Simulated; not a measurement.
**YbTl3 under changes of volume**

One of the cells (24.541 Å³/atom); the others are scaled copies at fixed shape and fractional positions:

```
Tl Yb
1.0
     4.61300    0.00000    0.00000
     0.00000    4.61300    0.00000
     0.00000    0.00000    4.61300
Tl Yb
3 1
Direct
  0.50000 0.50000 0.00000
  0.50000 0.00000 0.50000
  0.00000 0.50000 0.50000
  0.00000 0.00000 0.00000
```

* Program: an electronic-structure code
* Functional: PBE
* Potentials or basis: built-in PAW
* Cutoff: 420 eV (not typed: the program's choice for these potentials)
* k mesh: 6 × 6 × 6
* Occupations: fermi-dirac, width 0.05 eV
* Spin: collinear spin, ferromagnetic start
* Starting moments: [0.0, 0.0, 0.0, 1.0] μB

```tsv
volume (Å³/atom)	energy over the lowest point (meV/atom)	pressure (GPa)
23.068	137.51	12.1
23.559	103.12	10.3
24.050	73.96	8.7
24.541	49.52	7.3
25.032	29.34	5.9
25.523	?	?
26.013	0.00	3.7
```

Q: What does the run at 25.523 Å³/atom give?

A: Energy over the lowest point 12.95 meV/atom; pressure 4.8 GPa.

Worked out: A Birch-Murnaghan fit of order 3 (a polynomial in V^(-2/3)) to the other rows has no minimum within the range. It gives 12.94 meV/atom at 25.523 Å³/atom, against the run's 12.95, and -dE/dV = 4.8 GPa, against 4.8.

Energies are extrapolated to zero smearing.

Caveats: without U or exact exchange the f levels are misplaced, which can shift volumes; the starting moments weren't kept.

Cost: 7 timed runs behind this (PBE single point; inputs of 4 atoms) needed 8 to 9.4 s of wall time each (median 8.4 s), on 2 threads of Arm Neoverse V1. Launch command: `dft run input.yaml --threads 2 --pin off --max-ram 5120MiB --backend cpu --events-out ev --progress --plain --runs-dir out`. The hosts were shared, so the times are rough. The program was a development build.
